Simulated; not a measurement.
SnAs:

```xyz
2
Lattice="0.0000 2.8405 2.8405 2.8405 0.0000 2.8405 2.8405 2.8405 0.0000" Properties=species:S:1:pos:R:3 pbc="T T T"
Sn    0.0000    0.0000    0.0000
As    2.8405    2.8405    2.8405
```

Below is the output of the program for this cell. Logs are shortened: lines on timing, memory, paths and dates and some standing lists are left out, and cuts for length are marked.

```text
Warning: RAYON_NUM_THREADS=1 ignored (pool sized by the plan → 1); use --threads N
The last accepted step is kept in <dir> (removed where the run ends without a failure and the disk answers)
LAPW: plane waves up to 8.043 Å⁻¹, error target 1.0e-3 eV per atom; small_component_spin mean_spin; As in spheres of 1.332 Å, 23 of its electrons in bands, Dirac shells []; Sn in spheres of 1.423 Å, 22 of its electrons in bands, Dirac shells [] (how accurate: hamiltonian.pseudopotentials.lapw.basis_error, Limitations)
Engine: dft, x86_64-unknown-linux-gnu
Pseudopotentials: kind: all_electron
Pseudopotential: Sn, LAPW, valence charge 22, lapw/all_electron/scalar/gaussian/Sn, Koelling and Harmon's equation, gaussian nucleus
Pseudopotential: As, LAPW, valence charge 23, lapw/all_electron/scalar/gaussian/As, Koelling and Harmon's equation, gaussian nucleus
Functional definition: PBE
  parameter kappa = 0.804
  parameter beta = 0.06672455060314922
  exchange = pbe_x(kappa = kappa, mu = beta*pi^2/3)
  correlation = pbe_c(beta = beta)
Crystal: 2 atoms, lattice volume = 45.837 Å³
Basis set: ecut = 246.4646866335737 eV, 411 PW (Γ), exchange–correlation at level 2
Bands: 27, of which v1, the nominal top of the filled ones, is band 23 counted from 1 (22 counted from 0)
Symmetry: 48 space group operations
Space group: Fm-3m (ITA 225), of the structure as read, at distance tolerance 3.6e-5 Å
k-points: 29 of 512
Non-local potential: Sn, projectors of the file, none
Non-local potential: As, projectors of the file, none
Initial density: superposition of atomic densities (chi_scale 0.1, normalization cell, long waves kept (reshape's long-wave potential 0.00 eV rms))
Initial wavefunctions: plane waves of lowest kinetic energy (no species holds an atomic orbital)
Functional: x = pbe(κ = 0.804, μ = 0.2195149727645171), c = pbe(β = 0.06672455060314922)
iter 1 solved again at ethr=8.02e-4 eV; its pass at ethr=1.00e-1 eV (dr2=3.61e-1 eV) is discarded
SCF iter   1: F=—  HF=-229613.510602 eV  |F-HF|=—  |Δ(HF+E_count)|=         —  Δρ=2.09e-2  dr2=3.61e-1  ethr=8.02e-4  ⟨swp⟩=2.1  Hψ=4978  notcnv=0
preconditioner: auto → none  [insulator: Δε(μ)=0.167 eV  Ē_g=18.152 eV  σ=0.050 eV  W_gap=0.57  n_scr=14 (ndim 8)  ℏωp=23.9 eV  f_vac=0.000  D(μ)=1.03/eV (n_scr^D=8)  ε∞_Penn≈2.7]
iter 2 solved again at ethr=2.86e-5 eV; its pass at ethr=8.02e-4 eV (dr2=1.29e-2 eV) is discarded
[... 46 lines left out ...]
SCF iter   2: F=—  HF=-229613.451855 eV  |F-HF|=—  |Δ(HF+E_count)|=   4.92e-9  Δρ=6.53e-7  dr2=4.04e-10  ethr=3.44e-12  ⟨swp⟩=3.0  Hψ=2558  notcnv=0
SCF iter   3: F=-229613.451855 eV  HF=-229613.451855 eV  |F-HF|=1.16e-10  |Δ(HF+E_count)|=   4.06e-8  Δρ=6.89e-8  dr2=1.64e-12  ethr=3.11e-12 (applied; sched 1.00e-12)  ⟨swp⟩=2.2  Hψ=2290  notcnv=0
SCF 5 converged in 3 iterations: F = -229613.451855 eV  dr2 = 1.64e-12
relax step   5: F+E_penalty+E_count = -229613.45185469 eV  Δ(F+E_penalty+E_count) = +2.055e-6 eV  max|allowed force component| = 3.287e-31 eV/Å  Δτ_max = 0.0000 Å  P = -0.021 GPa  Ω = 49.006 Å³  stress off target by 2.06e-2 GPa  SCF on the basis re-selected at this cell (its energy is not comparable with the rows above)  (3 SCF iters)
basis re-selected at this cell: Δ(F+E_penalty+E_count) = +2.055e-6 eV, ΔP = -0.000 GPa vs the last step (what re-selecting the basis moved, after the strain that the cell walked since its last selection, with what the two solves' SCF thresholds leave and, on support functions, any second-order correction that the steps lacked; it is no measure of the basis error at this ecutwfc). This SCF's stress stands 2.06e-2 GPa from its target on what of the cell is left free (relax.cell.stress_tol is 5.00e-2 GPa) and its largest allowed force component is 3.29e-31 eV/Å (relax.f_tol is 2.00e-2 eV/Å): within both
SCF converged after 3 iterations
Free energy (F): -229613.451855 eV
Harris-Foulkes:  -229613.451855 eV  (|F-HF|=1.16e-10)
Internal energy: -229613.442755 eV  (E = F + TS)
E sigma→0 (E₀):  -229613.447305 eV
Entropy (-TS):   -0.009099 eV (-4.550 meV/atom)
Fermi energy:    12.206421 eV
--- Per-component energies (eV) ---
  E_band       = -1974.747392
  E_kinetic    = 239679.581178
  E_xc         = -6779.659077
  E_electrostatic = -462513.364856  (all electrons and nuclei)
  E_smearing   = -0.009099  (= −TS)
  E_closure    = 0.000000  (closes the sum)
  E_atoms      = -229604.869259  (free atoms, spherical and without spin; not in F)
  Σ components = -229613.451855   (vs F -229613.451855, Δ=0.00e0)
  Basis errors (estimates in eV, not in F): energy 3.0e-4 per atom: plane waves 2.8e-4 (1.6e-4 summed), levels above the bands 3.1e-48, relativity 6.3e-8, radial functions 1.1e-5, core shells 1.3e-8; eigenvalues (radial functions only) 6.8e-7; not estimated: angular momenta, meshes, grids; target (lapw.basis_error) 1.0e-3; muffin-tin radii As 1.362 Å, Sn 1.455 Å
--- Forces (eV/Å), atoms counted from 1 ---
  atom   1  Sn     0.00000000    -0.00000000    -0.00000000
  atom   2  As    -0.00000000     0.00000000    -0.00000000
  max |Σ_I F_I| component: 1.02e-30 eV/Å
--- Stress (GPa, compression-positive) ---
       -0.020606      -0.000000       0.000000
       -0.000000      -0.020606      -0.000000
        0.000000      -0.000000      -0.020606
  P = ⅓ Tr σ = -0.0206 GPa (-0.206 kbar)
--- Relaxed structure (4 steps of the walk, 4 accepted, 1 SCFs on fresh bases) ---
  F+E_penalty+E_count = -229613.45185469 eV   max|allowed force component| = 3.287e-31 eV/Å   (the final SCF, on the basis selected at the relaxed cell)
  cell:  # Å, volume = 49.0062 Å³
    - [3.3438393293680906e-35, 2.9045149897711138, 2.9045149897711138]
    - [2.9045149897711138, -1.2085585683802265e-33, 2.9045149897711138]
    - [2.9045149897711138, 2.9045149897711138, 1.2101508578127028e-34]
  atoms:
    - { symbol: Sn, position: [5.650208133506007e-36, 3.1076144734290215e-35, 2.8251040667537075e-35] }
    - { symbol: As, position: [0.5, 0.5, 0.5] }
```

**Question.** What input gives this log?

**Answer.** Relaxation of cell and atoms with PBE, no spin polarisation. The files as run (others can give the same):

input.yaml
```yaml
crystal:
  lattice:
    - [0.0, 2.8405, 2.8405]
    - [2.8405, 0.0, 2.8405]
    - [2.8405, 2.8405, 0.0]
  atoms:
    - { symbol: Sn, position: [0.0, 0.0, 0.0] }
    - { symbol: As, position: [0.5, 0.5, 0.5] }
kpoints:
  mp_grid: { grid: [8, 8, 8] }
scf:
  occupations: { method: fermi_dirac, width: 0.05 }
hamiltonian:
  xc: pbe
  pseudopotentials: { kind: all_electron, lapw: { basis_error: 0.001 } }
output:
  forces: true
  stress: true
relax:
  f_tol: 0.02
  max_steps: 60
  cell: {}
```

Potentials or basis: all-electron LAPW, scalar-relativistic.
Launch:
```console
$ dft run input.yaml --threads 1 --pin off --max-ram 3072MiB --backend cpu --events-out ev --progress --plain --runs-dir out
```

Timing: the PBE cell relaxation behind this (2 atoms in its input) took 10 s (wall time) on one thread of AMD EPYC 9R45 (Zen 5), with a peak memory of 0.37 GiB. The host was shared, so the time is rough. The program was a development build.
